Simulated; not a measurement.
A run of the program:

The input input.yaml:

```yaml
crystal:
  lattice:
    - [2.97, 0.0, 0.0]
    - [-1.485, 2.5720954492, 0.0]
    - [0.0, 0.0, 3.07]
  atoms:
    - { symbol: Cr, position: [0.0, 0.0, 0.0], spin: 3.0 }
    - { symbol: B, position: [0.6666666667, 0.3333333333, 0.5] }
    - { symbol: B, position: [0.3333333333, 0.6666666667, 0.5] }
hamiltonian:
  xc: pbesol
  pseudopotentials: { kind: paw }
magnetization:
  spin_polarized: true
kpoints:
  mp_grid: { grid: [10, 10, 9] }
scf:
  occupations: { method: fermi_dirac, width: 0.05 }
output:
  forces: true
  stress: true
  eigenvalues: true
relax:
  f_tol: 0.01
  max_steps: 40
  cell: { stress_tol: 0.05, p_target: 30.0 }
```

Potentials or basis: built-in PAW.

Run with:

```bash
$ dft run input.yaml --threads 2 --pin off --max-ram 5632MiB --backend cpu --events-out ev --progress --plain --runs-dir out
```

Hardware: 2 threads of Arm Neoverse V1 (shared host).

Task: Estimate the wall time of this run.

Result: Run time: 29 s on 2 threads of Arm Neoverse V1 (shared host), peak memory 0.33 GiB. Counts: scf iterations 112, plane waves 405, k points 70, bands 16, ion steps 9.
